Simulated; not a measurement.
Crystal: BaO.

```
Ba O
1.0
     0.00000    2.75000    2.75000
     2.75000    0.00000    2.75000
     2.75000    2.75000    0.00000
Ba O
1 1
Direct
  0.00000 0.00000 0.00000
  0.50000 0.50000 0.50000
```

Base run:

* Program: an electronic-structure code
* Functional: PBEsol
* Potentials or basis: all-electron LAPW, inner shells corrected to Dirac's equation
* Cutoff: 198 eV (chosen from the basis error)
* Basis error allowed: 0.001 eV/atom
* k mesh: 8 × 8 × 8
* Occupations: fermi-dirac, width 0.05 eV
* Spin: no spin polarisation

Its results: band gap on the k mesh 1.86 eV, direct; pressure -0.4 GPa.

**Question.** The run is repeated on the same cell with these changes: potentials or basis from all-electron LAPW, inner shells corrected to Dirac's equation to all-electron LAPW, non-relativistic. What comes out?

**Answer.** Band gap on the k mesh 1.56 eV, direct; pressure 0.2 GPa.

Caveats: spin-orbit coupling is left out, which moves the levels of the heavy elements; relativity is left out, which matters for the heavier elements (some runs).

Time and hardware: of two timed runs behind this (PBEsol band structure; inputs of 2 atoms), the shorter took 11 s of wall time and the longer 12 s, on one thread of AMD EPYC 7R43 (Zen 3). The hosts were shared, so the times are rough. The program was a development build.
